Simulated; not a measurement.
## One structure type, several compounds

These are results of DFT, PBEsol, all-electron LAPW, scalar-relativistic, not measurements.

All compounds have space group P-3m1 with 3 atoms in the primitive cell. V0, B0 and B0′ come from third-order Birch–Murnaghan fits to pressures at five volumes, with shape and internal coordinates held; prototypes and MP cells needn't be known phases. No run is spin-polarised.

Where a row has no spin, whether a magnetic state lies lower isn't shown here.

Spin–orbit coupling is left out, though it moves levels of the heavy atoms by tenths of an eV or more.

CdI2: Cd 1a (0.000 0.000 0.000), I 2d (0.333 0.667 0.249); shape as in a = 4.24 Å, b = 4.24 Å, c = 6.86 Å, α = 90.00°, β = 90.00°, γ = 120.00°; COD 1539851, reported, may be off; 8×8×5 mesh, smearing 0.03 eV; no spin
PbI2: Pb 1a (0.000 0.000 0.000), I 2d (0.333 0.667 0.265); shape as in a = 4.56 Å, b = 4.56 Å, c = 6.98 Å, α = 90.00°, β = 90.00°, γ = 120.00°; COD 9009114, reported; 8×8×5 mesh, smearing 0.02 eV; no spin
TaS2: Ta 1a (0.000 0.000 0.000), S 2d (0.333 0.667 0.250); shape as in a = 3.35 Å, b = 3.35 Å, c = 5.86 Å, α = 90.00°, β = 90.00°, γ = 120.00°; COD 1537360, reported, may be off; 8×8×4 mesh, smearing 0.02 eV; no spin
Ti2O: Ti 2d (0.667 0.333 0.279), O 1a (0.000 0.000 0.000); shape as in a = 2.92 Å, b = 2.92 Å, c = 4.71 Å, α = 90.00°, β = 90.00°, γ = 120.00°; COD 1532773, reported; 13×13×7 mesh, smearing 0.05 eV; no spin
TiTe2: Ti 1a (0.000 0.000 0.000), Te 2d (0.667 0.333 0.263); shape as in a = 3.78 Å, b = 3.78 Å, c = 6.50 Å, α = 90.00°, β = 90.00°, γ = 120.00°; COD 1008063, reported; 13×13×7 mesh, smearing 0.03 eV; no spin
MgI2: Mg 1a (0.000 0.000 0.000), I 2d (0.333 0.667 0.758); shape as in a = 4.15 Å, b = 4.15 Å, c = 6.86 Å, α = 90.00°, β = 90.00°, γ = 120.00°; COD 2013551, measured; 7×7×4 mesh, smearing 0.03 eV; no spin

**Question.** Order the compounds by bulk modulus, lowest first.
A. CdI2
B. TaS2
C. PbI2
D. TiTe2
E. MgI2
F. Ti2O

**Answer.** C (27 GPa), E (31 GPa), A (35 GPa), D (69 GPa), B (131 GPa), F (199 GPa).

Time and hardware: 54 timed runs behind this (inputs of 3 atoms) took 6 s to 2.7 min of wall time each (median 31 s), on one thread of various AMD EPYC, Arm Neoverse and Intel Xeon processors. Launch command: `dft run input.yaml --threads 1 --pin off --max-ram 4096MiB --backend cpu --events-out ev --progress --plain --runs-dir out`. The hosts were shared, so the times are rough. The program was a development build.
